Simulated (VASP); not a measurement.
Runs of VASP 6.6.1 on GaP. It takes space group P6_3mc (No. 186, hexagonal). The conventional cell has a = 3.842 Å, b = 3.842 Å, c = 6.333 Å, α = 90.00°, β = 90.00°, γ = 120.00°. Ga (site symmetry 3m) is surrounded by 4 P at 2.36 to 2.37 Å. P (site symmetry 3m) has 4 Ga at 2.36 to 2.37 Å as nearest neighbours. Measurements of this composition are mostly on another form, of space group No. 216.

```tsv
level	gap on the mesh (eV)	pressure (GPa)	relaxed volume (Å³/atom)
optB86b-vdW	1.31	0.0	20.47
BLYP+D4	(b)	0.0	(a)
vdW-DF2	0.79	0.0	22.28
BEEF-vdW	1.40	0.0	21.03
BLYP+D3	(c)	0.1	21.13
```

Alike in all rows: task relaxation of cell and atoms; potentials or basis VASP PAW PBE potentials, release 64 (Ga_d, P); no spin polarisation; cell relaxed; k mesh 8 × 8 × 4; cutoff (eV) 600; smearing fermi-dirac 0.05 eV.

Question: Fill in the values left out.

Answer: (a) 20.18; (b) 1.43; (c) 1.33.

Caveats: the PAW data sets were made with another functional, which shifts forces and pressure a little.

A k mesh can miss the band edges, and the runs leave out spin-orbit coupling on Ga.

Runs at the PBE level aren't shown here.

Time and hardware: 5 timed runs behind this (inputs of 4 atoms) needed 2.8 to 6.5 min of wall time each (median 3 min), on one MPI rank of AMD EPYC 9R45 (Zen 5) or Intel Xeon 6975P-C (Granite Rapids). The hosts were shared with other jobs.
